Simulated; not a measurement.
The elements of this relaxed crystal are hidden behind letters.

```
lattice vectors (Å)
  -3.0349    3.0349    4.8239
   3.0349   -3.0349    4.8239
   3.0349    3.0349   -4.8239
fractional positions
X 0.5000 0.5000 0.0000
X 0.2500 0.7500 0.5000
Z 0.3750 0.8587 0.9837
Z 0.1413 0.1250 0.5163
Z 0.8750 0.3913 0.0163
Z 0.6087 0.6250 0.4837
```

All numbers below come from an electronic-structure code, DFT PBE, scalar-relativistic, plane waves, PAW. Settings of the last relaxation (6-atom cell): 420 eV, 6×6×6 k points, Gaussian smearing of 0.02 eV, no spin polarisation.

* Space group: I-42d (No. 122)
* Conventional cell: a = 6.070 Å, c = 9.648 Å
* Volume per atom: 29.62 Å³
* Density: 4.31 g/cm³
* Energy over the elements: −0.259 eV/atom
* Gap on the 6×6×6 mesh of the 6-atom cell: 1.64 eV

Energies are uncorrected and count from the elements' standard states at the same level.

Q: X is a p-block element of period 4 and Z is a p-block element of period 4. Which elements are they?

A: X = Ge, Z = Se, so the formula is GeSe2. Density times volume gives a mean mass of 4.31 × 29.62/1.6605 = 76.9 u per atom, and this set has 76.9 u. Among the elements that the hints allow, noble gases aside, only these give it. Ge is surrounded by 4 Se at 2.40 Å; Se has 2 Ge at 2.40 Å.

Kohn–Sham gaps at this level usually fall short of measured ones. Symmetry constrained the relaxation, so the result can be a saddle point.

Wall time of the runs with 6 atoms in the input, where recorded: PBE single point, 4 s; PBE cell relaxation (2 runs), 26 to 60 s each. They ran on one thread of Intel Xeon 6975P-C (Granite Rapids). Launch command: `dft run input.yaml --threads 1 --pin off --max-ram 2560MiB --backend cpu --events-out ev --progress --plain --runs-dir out`. Each time covers all that its run computed. The hosts were shared, and the program was a development build.
